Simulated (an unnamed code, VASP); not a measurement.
**One calculation of CsI, two programs**

```xyz
2
Lattice="0.0000 3.7295 3.7295 3.7295 0.0000 3.7295 3.7295 3.7295 0.0000" Properties=species:S:1:pos:R:3 pbc="T T T"
Cs    0.0000    0.0000    0.0000
I     3.7295    3.7295    3.7295
```

The cell comes from a database or a generator and needn't be the stable form of this composition.

Alike in both runs: functional LDA; k mesh 6 × 6 × 6; occupations gaussian, width 0.02 eV; no spin polarisation.

The unnamed code relaxed the structure, and its values are those at the end. VASP's run is a single point on that final structure, the one shown.

```csv
,VASP,unnamed code
version,VASP 6.6.1,unnamed code
potentials or method,"VASP PAW LDA potentials, release 64 (Cs_sv, I)","scalar-relativistic, plane waves, PAW"
plane-wave cutoff (eV),520,420
valence electrons in the cell,16,26
```

```csv
,VASP,unnamed code,unnamed code less VASP
gap on the k mesh at the Fermi level (eV),3.83,3.83,-0.003
least direct gap on the mesh (eV),3.83,3.83,-0.003
pressure (GPa),0.0,0.0,-0.06
```

The two sets of potentials don't hold the same shells in valence.

Caveats: spin-orbit coupling is left out, which moves the levels of the heavy elements. A k mesh can miss the band edges. A hybrid or GW would open this gap; LDA tends to underestimate it.
